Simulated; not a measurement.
Charge transition levels of the H interstitial in SiC, term by term

Method: DFT PBE, scalar-relativistic, plane waves, PAW. Run with 420 eV cutoff, 2×2×2 k-mesh, shifted by half a step, Gaussian smearing of 0.01 eV, collinear spin in charge 0 alone.

Host crystal, relaxed:

```cif
data_structure
_symmetry_space_group_name_H-M 'P 1'
_symmetry_Int_Tables_number 1
_cell_length_a 3.0919
_cell_length_b 3.0919
_cell_length_c 5.0743
_cell_angle_alpha 90.000
_cell_angle_beta 90.000
_cell_angle_gamma 120.000
_cell_volume 42.01
loop_
_atom_site_label
_atom_site_type_symbol
_atom_site_fract_x
_atom_site_fract_y
_atom_site_fract_z
_atom_site_occupancy
Si1 Si 0.33333 0.66667 0.49958 1
Si2 Si 0.66667 0.33333 0.99958 1
C1 C 0.33333 0.66667 0.87542 1
C2 C 0.66667 0.33333 0.37542 1
```

The H interstitial was set at (0.000, 0.000, 0.208) of the host cell, in a supercell of 36 sites (378 Å³), relaxed at fixed cell in each charge q, from a start with the atoms near it displaced at random. In charge +1 some atom moved by up to 0.9 Å, so the relaxed defect can differ in kind from the start: near the site, 3 C at 1.98 Å, 3 Si at 2.08 Å, 3 Si at 2.32 Å became 1 C at 1.12 Å (charge +1). The host's Kohn–Sham gap is 2.31 eV and its static dielectric constant 10.6 (mean). For each charge: the supercell's free energy over the neutral one with q electrons exchanged at the valence band top, F(q) − F(0) + qE_v; the image-charge term; and the term that aligns the potential far from the defect with the host's.

| q | F(q) − F(0) + qE_v (eV) | image charge (eV) | alignment (eV) |
| --- | --- | --- | --- |
| +1 | -1.919 | 0.268 | 0.019 |
| 0 | 0.000 | 0.000 | 0.000 |
| -1 | 0.521 | 0.268 | -0.101 |

Add the terms and find the levels between neighbouring charges, ε(q/q′) = [A(q′) − A(q)]/(q − q′), with and without the two corrections.

A(q): -1.633 eV for +1, 0.000 eV for 0, 0.688 eV for -1.
```csv
level,corrected (eV over E_v),uncorrected (eV)
(+1/0),1.63,1.92
(0/-1),0.69,0.52
```

As a check, a point charge in a simple cubic cell of this volume has q²αe²/(2εL) = 0.266 q² eV (e² = 14.40 eV Å, α = 2.837, L = 7.23 Å); the shape of the real cell and the anisotropy of ε can change it somewhat. The term grows as q², so it pushes donor levels down and acceptor levels up. The program doubts the alignment for q = +1, so levels beside it are uncertain by about that term.

Which of these charges is lowest with the Fermi level at the valence band top, at mid-gap and at the conduction band bottom?

The line A(q) + qE_F that lies lowest gives the charge: +1 at E_F = 0.00 eV, +1 at E_F = 1.15 eV, -1 at E_F = 2.31 eV. The level (+1/0) lies above (0/-1), so charge 0 is never the lowest: a negative-U pattern, with a direct (+1/-1) level at 1.16 eV. Charges beyond those computed could lie lower near the band edges.

The neutral defect forms at 2.82 eV with atoms taken from and returned to the elements. What are the formation energies at those three Fermi levels, and what share of sites would hold the defect at 1200 K with E_F at mid-gap, if the host still stood at that temperature?

E_f = E_f(0) + A(q) + qE_F = 1.19, 2.34, 1.20 eV. In the dilute limit the share is exp(−E_f/k_BT) = exp(−2.341/0.1034) = 1.5×10⁻¹⁰, leaving out degeneracy and vibrational entropy. This is the H-rich limit; a poorer supply of H, or a competing compound of it, raises E_f. The small cell and the narrow Kohn–Sham gap leave errors of tenths of an eV or more, which change the share by orders of magnitude.

Run times: 7 of the runs behind this (inputs of 2 to 37 atoms) needed 1.4 s to 1.7 min of wall time each (median 4.4 s), on 1 to 4 threads of Arm Neoverse V1 or Arm Neoverse V2 (where recorded). Of these: PBE single point (36 atoms), 4.4 s on 4 threads; PBE relaxation (3 runs, 37 atoms), 27 s to 1.7 min each on 4 threads. Launch command of the longest: `dft run input.yaml --threads 4 --pin off --max-ram 10240MiB --backend cpu --events-out ev --progress --plain --runs-dir out`. Each time covers all that its run computed. Some machines were shared, and the program was a development build.
